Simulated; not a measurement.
**InGa₃N₄: enthalpy against pressure**

InGa₃N₄, P3m1, a = 3.267 Å, c = 10.719 Å. The structure is a Materials Project entry; whether it is the stable form wasn't checked. The program: r2SCAN, PAW, 500 eV, Γ-centred 12×12×4 mesh on 8 atoms, Gaussian smearing 0.02 eV; no spin polarisation. Cell and atoms are relaxed at each pressure, and no other structure is tried, so the rows at high pressure may lie past a change of phase. y is the enthalpy over the state at zero pressure; there V0 = 12.384 Å³/atom. The pressures are the targets, met within 0.01 GPa.

```tsv
P (GPa)	y (eV/atom)
-1.0	-0.0775
0.0	0.0000
1.0	0.0771
4.0	0.3058
12.0	?
25.0	1.8206
```

Q: Fit y = c1 P + c2 P² + c3 P³ to the other rows, say what c1 and c2 mean, and predict the missing value.

A: Least squares on the rows shown. y = 0.077294 P − 0.00021684 P² + 1.5224×10⁻⁶ P³. Since dH/dP = V, c1 is V0: 0.077294 eV/GPa × 160.2 = 12.382 Å³ against 12.384; c2 = −V0/(2B0) gives B0 = 178 GPa, where a Birch–Murnaghan fit to the volumes of the same runs (not shown) gives 177 GPa. At P = 12.0 the fit asked for gives 0.8989 eV/atom. The run gave 0.8991 eV/atom, so the fit is 0.0002 eV/atom too low, a small miss on the scale of the series.

Timing: 11 of the runs behind this (inputs of 8 atoms) took 38 s to 2.7 min of wall time each (median 91 s), on 2 threads of AMD EPYC 7R43 (Zen 3). For example: r2SCAN cell relaxation, 2.7 min. The hosts were shared, so the times are rough. The program was a development build.
